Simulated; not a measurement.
The system is CaMg2Bi2.

```
CELL_PARAMETERS angstrom
4.73000 0.00000 0.00000
-2.36500 4.09630 0.00000
0.00000 0.00000 7.68000
ATOMIC_POSITIONS crystal
Bi 0.66667 0.33333 0.75780
Bi 0.33333 0.66667 0.24220
Ca 0.00000 0.00000 0.00000
Mg 0.66667 0.33333 0.37010
Mg 0.33333 0.66667 0.62990
```

Base run:

* Program: an electronic-structure code
* Functional: PBE0
* Potentials or basis: built-in PAW
* Cutoff: 420 eV (not typed: the program's choice for these potentials)
* k mesh: 4 × 4 × 4
* Occupations: fermi-dirac, width 0.05 eV
* Spin: no spin polarisation

Its results: band gap on the k mesh 1.65 eV, direct; pressure 0.5 GPa; largest force 0.048 eV/Å.

Task: The run is repeated on the same cell with these changes: functional from PBE0 to HSE06. What comes out?

Result: Band gap on the k mesh 1.12 eV, direct; pressure 0.5 GPa; largest force 0.045 eV/Å.

Caveats: spin-orbit coupling is left out, which as a rule narrows the gap of such compounds by several tenths of an eV; the PAW data sets come from PBE, with cores solved anew for the run's functional, which leaves a small shift of forces and pressure; the thresholds are loose for stress.

Wall-clock times with 5 atoms in the input: PBE0 band structure, 69 s; HSE06 band structure, 70 s. They ran on one NVIDIA H100 GPU, with 2 threads of AMD EPYC 7R13 (Zen 3). The times give a sense of scale, and aren't a controlled comparison. The hosts were shared with other jobs. The program was a development build.
